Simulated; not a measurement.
**Energy landscape near a CsH structure**

These are results of DFT PBE, scalar-relativistic, plane waves, PAW, not measurements.

Cutoff 420 eV; k points 8×8×8 on the computed 2-atom cell (Γ-centred); Gaussian smearing, width 0.02 eV; no spin polarisation.

Reference cell:

```
CELL_PARAMETERS angstrom
3.81841 0.00000 0.00000
0.00000 3.81841 0.00000
0.00000 0.00000 3.81841
ATOMIC_POSITIONS crystal
Cs 0.00000 0.00000 0.00000
H 0.50000 0.50000 0.50000
```

Each variant moves atoms of this cell by the vectors given, if any (Å), and then applies a symmetric strain (tensor components, Cartesian axes). The reference cell isn't relaxed at this level. Energies are per atom at zero smearing, counted from the lowest variant. Pressure is positive in compression.

1. no strain; moves: Cs1 (0.000, 0.000, 0.375)
2. strain (xx yy zz yz xz xy, %) 3.73 5.03 4.36 1.45 -1.79 2.00; moves: Cs1 (0.016, 0.025, -0.002); H2 (-0.016, -0.025, 0.002)
3. strain (xx yy zz yz xz xy, %) -1.45 -1.45 -1.45 4.00 -4.00 4.00; moves: Cs1 (0.087, -0.087, 0.087); H2 (-0.087, 0.087, -0.087)
4. strain (xx yy zz yz xz xy, %) -1.68 -1.68 -1.68 0.00 0.00 0.00
5. strain (xx yy zz yz xz xy, %) 2.32 2.32 2.32 0.00 0.00 0.00
6. no strain; moves: Cs1 (0.000, 0.000, 0.225)

```tsv
result	ΔE (meV/atom)	P (GPa)	largest force (eV/Å)	gap on mesh (eV)
A	8.8	-0.89	0.01	2.39
B	0.0	-0.43	0.00	2.52
C	3.8	0.49	0.08	2.75
D	12.3	0.72	0.14	2.88
E	5.4	1.11	0.00	2.74
F	43.3	1.81	0.37	2.56
```

(1) Which variant gave which result?

Spin-orbit coupling is left out, which matters for the bands of heavy elements.

## Answers

(1) A is 2, B is 5, C is 6, D is 1, E is 4, F is 3.

This CsCl-type form isn't the usual stable structure of the compound.

Time and hardware: 6 timed runs behind this (PBE single point; inputs of 2 atoms) took 2.9 to 40 s of wall time each (median 8.1 s), on one thread (processor not recorded). Launch command: `dft run input.yaml --threads 1 --pin off --max-ram 1331MiB --backend cpu --events-out ev --progress --plain --runs-dir out`. The program was a development build.
